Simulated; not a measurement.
Debugging the levels without and with spin-orbit coupling of HgTe, space group I-4m2 (unnamed code through its Python package).

`hgte.py`
```python
# -*- coding: utf-8 -*-
import dft as az

KMESH = (8, 8, 8)
SMEARING = "fixed"
MAX_SCF = 100

crystal = (
    az.Lattice.from_parameters(6.091206, 6.091206, 3.11882, alpha=90, beta=90, gamma=90)
    .space_group(119, hermann_mauguin="I-4m2")
    .atom("Hg", [0.0, 0.5, 0.25])
    .atom("Te", [0.0, 0.0, 0.0])
    .primitive()
)

setup = (
    crystal.calculation()
    .functional(az.Functional.LDA)
    .basis(24 * az.Ha, density_ratio=8)
    .kpoints(*KMESH)
    .occupations(SMEARING)
    .eigensolver("davidson", full_accuracy=True)
    .scf(max_iterations=MAX_SCF)
    .band_table()
)
for label, variant in (("scalar-relativistic", setup), ("spin-orbit", setup.spin(soc=True))):
    summary = variant.run(threads=1, backend="cpu").report
    zero = summary["band_edges_ev"][0] if summary.get("band_edges_ev") else summary["fermi_energy_ev"]
    near = [round(e - zero, 3) for e in summary["eigenvalues_ev"][0] if abs(e - zero) < 4]
    print(label)
    print("  band edges (eV):", [round(e, 3) for e in summary.get("band_edges_ev") or []] or "none reported")
    print("  levels at k =", summary["kpoints_frac"][0], "within 4 eV of the zero:", near)
```

Running `python hgte.py` prints:
```text
RunWarning: iter 1: σ=0 fill of 18 bands saw a band overlap (occupied 12.1210 eV > unoccupied 9.1776 eV) — on an unconverged iterate often a transient of an unconverged empty band; one that stands at the close is told there (band_overlap_at_count); if the run fails to converge, the spectrum is likely genuinely metallic at σ=0 — use a smearing of finite width or the tetrahedron method (which not every kind of run takes: see the entry of scf.occupations.method in the input reference), with at [...]
RunWarning: the bands overlap at the fill by count (18 filled at each k-point of a channel): the highest filled level, 12.115277 eV at k-index 4, stands 2.9568 eV over the lowest empty one, 9.158447 eV at k-index 54, so that a fill of the lowest levels lies lower and no gap is reported. A metal, or a carrier in a host's bands, wants a smearing of finite width or the tetrahedron method (`scf.occupations.method`). A defect's level that its images broaden is meant whole, and this fill is then the [...]
scalar-relativistic
  band edges (eV): none reported
  levels at k = [0.0, 0.0, 0.0] within 4 eV of the zero: [-3.866, -3.866, 1.919, 3.227]
spin-orbit
  band edges (eV): none reported
  levels at k = [0.0, 0.0, 0.0] within 4 eV of the zero: [-3.553, -3.553, 1.911, 1.911, 3.27, 3.27]
```
(Warnings from the package without file and line, shortened, repeats left out.)

No error stopped it. What is wrong with the input all the same?

The fault: fixed occupations, though the bands overlap at this level of theory. The correction:

```diff
--- before
+++ after
@@ -4,3 +4,4 @@
 KMESH = (8, 8, 8)
-SMEARING = "fixed"
+SMEARING = "fermi_dirac"
+SIGMA = 0.05
 MAX_SCF = 100
@@ -20,3 +21,3 @@
     .kpoints(*KMESH)
-    .occupations(SMEARING)
+    .occupations(SMEARING, width=SIGMA)
     .eigensolver("davidson", full_accuracy=True)
```

After the fix:

```console
$ python hgte.py
scalar-relativistic
  band edges (eV): none reported
  levels at k = [0.0, 0.0, 0.0] within 4 eV of the zero: [-3.556, -2.443, -2.443, 3.364]
spin-orbit
  band edges (eV): none reported
  levels at k = [0.0, 0.0, 0.0] within 4 eV of the zero: [-3.495, -3.495, -2.802, -2.802, -2.147, -2.147, 3.331, 3.331]
```

What to keep in mind:
- The settings weren't tested for convergence.
- The computed bands are complete only to about 4.4 eV above the Fermi level.
- This cell is a computed structure, which may not be the phase found in nature.
- Levels are Kohn-Sham eigenvalues on this mesh.
- With spin-orbit coupling each level holds one electron and, with inversion or at time-reversal points, comes in pairs; a window in energy can cut a split set.
- Timing: 5.1 min on 1 thread of Arm Neoverse N1, with other jobs on the host, peak memory 0.86 GiB.

(A comment or docstring line of the script was reworded after the run, the code is as it ran; lines on the test bed's own set-up are left out of the output.)
